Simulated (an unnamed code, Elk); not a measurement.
Density of states of Fe

```cif
data_structure
_symmetry_space_group_name_H-M 'P 1'
_symmetry_Int_Tables_number 1
_cell_length_a 2.7626
_cell_length_b 2.4712
_cell_length_c 2.4527
_cell_angle_alpha 68.257
_cell_angle_beta 56.190
_cell_angle_gamma 55.553
_cell_volume 11.44
loop_
_atom_site_label
_atom_site_type_symbol
_atom_site_fract_x
_atom_site_fract_y
_atom_site_fract_z
_atom_site_occupancy
Fe1 Fe 0.00000 0.00000 0.00000 1
```

The runs use the primitive cell with vectors (0.000, 1.942, 1.965), (1.498, 0.000, 1.965), (1.498, 1.942, 0.000) Å, to which the k mesh refers.

Structure from Materials Project entry mp-1271068 (possibly hypothetical), not relaxed further.

Runs of this kind can end on a higher state of the open shell or of the magnetic order, so this needn't be the ground state of the method.

Method: DFT, PBE, all-electron APW+lo, Dirac cores, scalar-relativistic bands in Elk 11.2.3 with local patches.

Numerical set-up: a Γ-centred 14×14×14 k mesh, Fermi–Dirac smearing of 0.0272 eV, R·Kmax = 8 on the mean sphere radius, lmax = 10, spin-polarised from start moments Fe up, ending with a cell moment of 2.19 μB; the unnamed code's LAPW agrees with Elk's plain run of this crystal in finding no gap and within 0.2 μB a magnetic atom in the moment (where the two part, Elk's levels and gaps are left out).

States per eV and cell, averaged over 0.6 eV, from -8.4 to 5.9 eV, with energies (bin centres) from the Fermi level; empty bins are left out. The partial columns, the largest 4 alone, are parts inside the muffin-tin spheres by angular momentum, or the part between the spheres (interstitial), summed over atoms of an element and both spins.

```tsv
E (eV)	spin-up	spin-down	Fe d	interstitial	Fe p	Fe s
-8.2	0.01	0.01	0.00	0.01	0.00	0.01
-7.6	0.03	0.03	0.00	0.03	0.00	0.02
-7.1	0.05	0.04	0.00	0.05	0.00	0.03
-6.5	0.06	0.05	0.00	0.06	0.01	0.04
-5.9	0.09	0.07	0.01	0.08	0.01	0.05
-5.3	0.15	0.08	0.04	0.11	0.02	0.06
-4.8	0.49	0.11	0.27	0.21	0.03	0.08
-4.2	0.78	0.16	0.55	0.27	0.04	0.07
-3.6	0.74	0.30	0.70	0.25	0.04	0.05
-3.0	1.12	0.45	1.15	0.32	0.06	0.04
-2.4	1.15	0.52	1.25	0.32	0.07	0.03
-1.9	0.59	0.73	1.03	0.23	0.05	0.01
-1.3	1.50	1.16	2.25	0.32	0.08	0.01
-0.7	1.42	1.03	2.11	0.26	0.07	0.01
-0.1	0.78	0.35	0.98	0.10	0.04	0.01
0.5	0.26	0.41	0.58	0.06	0.02	0.01
1.0	0.15	1.01	1.03	0.10	0.02	0.01
1.6	0.15	1.37	1.37	0.10	0.03	0.01
2.2	0.14	1.21	1.22	0.09	0.03	0.01
2.8	0.13	0.27	0.29	0.07	0.04	0.01
3.3	0.12	0.20	0.20	0.07	0.04	0.01
3.9	0.11	0.17	0.15	0.07	0.04	0.01
4.5	0.10	0.15	0.12	0.07	0.04	0.01
5.1	0.09	0.13	0.10	0.07	0.04	0.01
5.7	0.07	0.11	0.07	0.06	0.04	0.01
```

(1) Which of the resolved shells contributes most within 0.3 eV of the Fermi level?

(2) Where is the centre of the filled Fe d states between -15 eV and the top of the filled states?

Results:

(1) Fe d, with 87 % of all states there; Fe p follows with 3 %.

(2) -1.92 eV from the Fermi level.

Wall time: unnamed code, 2.4 min on one thread of Arm Neoverse V1, shared with other jobs. The unnamed code was a development build.
